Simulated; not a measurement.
TaN:

```
CELL_PARAMETERS angstrom
3.05000 0.00000 0.00000
-1.52500 2.64138 0.00000
0.00000 0.00000 4.94000
ATOMIC_POSITIONS crystal
Ta 0.33333 0.66667 0.00000
Ta 0.66667 0.33333 0.50000
N 0.33333 0.66667 0.38500
N 0.66667 0.33333 0.88500
```

| Property | Result |
| --- | --- |
| Program | unnamed code |
| Task | relaxation of cell and atoms |
| Functional | r2SCAN |
| Potentials or basis | built-in PAW |
| Cutoff | 500 eV (not typed: the program's choice for these potentials) |
| k mesh | 10 × 10 × 6 |
| Occupations | fermi-dirac, width 0.05 eV |
| Spin | no spin polarisation |
| Hubbard terms | Ta d U = 2 eV |

At the start: volume 9.95 Å³/atom.

Question: How do energy, volume and symmetry change on relaxing?

Answer: It ends after 14 steps and the volume is 13.03 Å³/atom (+31.0 %); space group P6_3mc (No. 186, to 0.05 Å).

The path:
| step | energy change (eV) | largest force (eV/Å) | volume (Å³) |
| --- | --- | --- | --- |
| 1 | 0.0000 | 2.4487 | 39.80 |
| 2 | -3.5082 | 1.8251 | 45.71 |
| 3 | -4.6750 | 1.4467 | 49.38 |
| 4 | -5.2412 | 0.7238 | 51.78 |
| 5 | -5.5095 | 0.1078 | 52.82 |
| 6 | -5.5810 | 0.1915 | 52.63 |
| 7 | -5.5889 | 0.0163 | 52.03 |
| 8 | -5.5889 | 0.0096 | 52.00 |
| 9 | -5.5889 | 0.0045 | 52.03 |
| 10 | -5.5889 | 0.0001 | 52.02 |
| 11 | -5.6279 | 0.0013 | 52.02 |
| 12 | -5.6291 | 0.0056 | 52.12 |
| 13 | -5.6291 | 0.0003 | 52.12 |
| 14 | -5.6291 | 0.0003 | 52.12 |

Final structure:
```cif
data_structure
_symmetry_space_group_name_H-M 'P 1'
_symmetry_Int_Tables_number 1
_cell_length_a 3.1354
_cell_length_b 3.1354
_cell_length_c 6.1224
_cell_angle_alpha 90.000
_cell_angle_beta 90.000
_cell_angle_gamma 120.000
_cell_volume 52.12
loop_
_atom_site_label
_atom_site_type_symbol
_atom_site_fract_x
_atom_site_fract_y
_atom_site_fract_z
_atom_site_occupancy
Ta1 Ta 0.33333 0.66667 0.03200 1
Ta2 Ta 0.66667 0.33333 0.53200 1
N1 N 0.33333 0.66667 0.35300 1
N2 N 0.66667 0.33333 0.85300 1
```

Caveat: the electronic state changed during the relaxation; the volume moved by over 15 %; the plane-wave basis is chosen anew once the cell has moved, so the energies of steps on either side of that aren't comparable; U without spin polarisation on a metal has little footing; the PAW data sets come from PBE, with cores solved anew for the run's functional, which leaves a small shift of forces and pressure.

Cost: the r2SCAN+U cell relaxation behind this (4 atoms in its input) took 76 s (wall time) on 2 threads of Arm Neoverse V2, with a peak memory of 0.56 GiB. Command: `dft run input.yaml --threads 2 --pin off --max-ram 5632MiB --backend cpu --events-out ev --progress --plain --runs-dir out`. The host was shared, so the time is rough. The program was a development build.
